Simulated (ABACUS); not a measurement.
Write the native input for ABACUS 3.10.1 that does the following.

```
Task                                          : single point
Functional                                    : PBEsol
Potentials or basis                           : PseudoDojo NC SR 0.4.1 PBEsol standard
Cutoff                                        : 1143 eV
Density cutoff                                : 4572 eV
Basis                                         : plane waves
k mesh                                        : 8 × 8 × 5
Occupations                                   : fermi-dirac, width 0.05 eV
Spin                                          : no spin polarisation
Radial cutoff of the potentials (pseudo_rcut) : 7 bohr
SCF threshold on the density                  : 1e-08
Max SCF steps                                 : 100
Eigensolver                                   : dav
Mixing                                        : broyden
Mixing share                                  : 0.7
Symmetry key                                  : 1
Bands                                         : 29
```

Crystal: PtS.

```
Pt S
1.0
     3.49446    0.00000    0.00000
     0.00000    3.49446    0.00000
     0.00000    0.00000    6.11629
Pt S
2 2
Direct
  0.00000 0.50000 0.00000
  0.50000 0.00000 0.50000
  0.00000 0.00000 0.25000
  0.00000 0.00000 0.75000
```

The cell comes from a database or a generator and needn't be the stable form of this composition.

These files were run (other wordings do the same):

INPUT

```
INPUT_PARAMETERS
suffix              PtS
calculation         scf
basis_type          pw
pseudo_dir          ./
symmetry            1
dft_functional      pbesol
ecutwfc             84
pseudo_rcut         7
nspin               1
nbands              29
ks_solver           dav
smearing_method     fd
smearing_sigma      0.00367493
scf_thr             1e-08
scf_nmax            100
mixing_type         broyden
mixing_beta         0.7
cal_force           1
cal_stress          1
out_chg             1
out_pot             2
out_elf             1
```

STRU

```
ATOMIC_SPECIES
Pt 195.0840 Pt.upf
S 32.0600 S.upf

LATTICE_CONSTANT
1.8897261246

LATTICE_VECTORS
3.4944617300 0.0000000000 0.0000000000
0.0000000000 3.4944617300 0.0000000000
0.0000000000 0.0000000000 6.1162938900

ATOMIC_POSITIONS
Direct

Pt
0.0
2
0.0000000000 0.5000000000 0.0000000000 1 1 1
0.5000000000 0.0000000000 0.5000000000 1 1 1

S
0.0
2
0.0000000000 0.0000000000 0.2500000000 1 1 1
0.0000000000 0.0000000000 0.7500000000 1 1 1
```

KPT

```
K_POINTS
0
Gamma
8 8 5 0 0 0
```

Potentials or basis: PseudoDojo NC SR 0.4.1 PBEsol standard, plane waves.

The run is started by

```bash
$ OMP_NUM_THREADS=1 mpirun -np 4 abacus > log
```

It gave:

* Pressure: -3.2 GPa
* Band gap on the k mesh: 0.42 eV, direct

Caveat: spin-orbit coupling is left out, which moves the levels of the heavy elements; an odd mesh through Γ misses points on the zone boundary, where band edges often lie.

Run time: 46 s on 4 MPI ranks on Intel(R) Xeon(R) Platinum 8488C (Sapphire Rapids), on a shared host, peak memory 0.44 GiB a rank.
